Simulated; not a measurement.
Predict the output of the script below (the DFT code, driven from Python).

The script, `ecut_tlse.py`:
```python
'''Convergence of TlSe with the plane-wave cutoff.'''

import csv
import warnings

import dft
from pymatgen.core import Lattice, Structure
from pymatgen.io.ase import AseAtomsAdaptor


def main() -> None:
    warnings.simplefilter('ignore', dft.DeckWarning)

    pmg_structure = Structure(
        Lattice([(3.752654, 0.0, 0.0), (0.0, 3.752654, 0.0), (0.0, 0.0, 3.752654)]),
        ['Tl', 'Se'],
        [
            (0.5, 0.5, 0.5),
            (0.0, 0.0, 0.0),
        ],
    )
    xtal = dft.Crystal.from_ase(AseAtomsAdaptor.get_atoms(pmg_structure))

    job = xtal.calculation().kpoints(6).occupations('Fermi-Dirac', width=150 * dft.meV).band_table()

    rows = []
    for value in [300, 350, 400, 450, 500, 550]:
        report = job.basis(value).run().report
        rows.append((value, report['free_energy_ev'] / len(report['lattice']['sites']), report['n_iterations'], report['gap_by_band_count_ev'], report['n_pw']))

    with open('ecut.csv', 'w', newline='') as handle:
        writer = csv.writer(handle)
        writer.writerow(['cutoff (eV)', 'F/atom (eV)', 'iterations', 'gap by band count (eV)', 'plane waves'])
        writer.writerows([round(v, 5) if isinstance(v, float) else v for v in row] for row in rows)

    # the last row is the reference
    for row in rows[:-1]:
        shift = 1000 * (row[1] - rows[-1][1])
        print(f'{row[0]}: {shift:+.2f} meV/atom' + ('  (within 2 meV)' if abs(shift) < 2 else ''))


if __name__ == '__main__':
    main()
```

```console
$ python ecut_tlse.py
300: +42.87 meV/atom
350: +2.40 meV/atom
400: +1.18 meV/atom  (within 2 meV)
450: +0.37 meV/atom  (within 2 meV)
500: +0.04 meV/atom  (within 2 meV)
```

It writes `ecut.csv`:
```csv
cutoff (eV),F/atom (eV),iterations,gap by band count (eV),plane waves
300,-8456.68171,6,-2.98128,619
350,-8456.72217,6,-2.98326,751
400,-8456.7234,6,-2.98355,949
450,-8456.72421,6,-2.98381,1189
500,-8456.72454,6,-2.98391,1357
550,-8456.72458,6,-2.98392,1551
```

From 400 eV on it stays within 2 meV an atom of the value at 550 eV; the first row (300 eV) is off by 42.9 meV and the last but one by 0.04 meV. The energy falls steadily, as expected when plane waves are added.

Notes:
- The mesh is modest for a metal, so energies can be off by several to tens of meV an atom and pressures by half a GPa or more; differences at equal mesh fare better.
- The smearing is wide enough that free energy and stress hold a thermal part of the electrons.
- A gap by band count of zero or less means overlapping bands, a metal, and at an odd count of electrons it is no gap at all.
- No functional is typed, so the default, PBE, holds.
- This cell is a computed structure, which may not be the phase found in nature.
- Levels are Kohn-Sham eigenvalues on this mesh, without spin-orbit coupling.
- Shifts are counted from the last row, which is itself no proven limit.
- The script silences the warnings on its input, which a real study should read.
- Cost: about 10 core-seconds.

(Lines on the test bed's own set-up are left out of the output.)
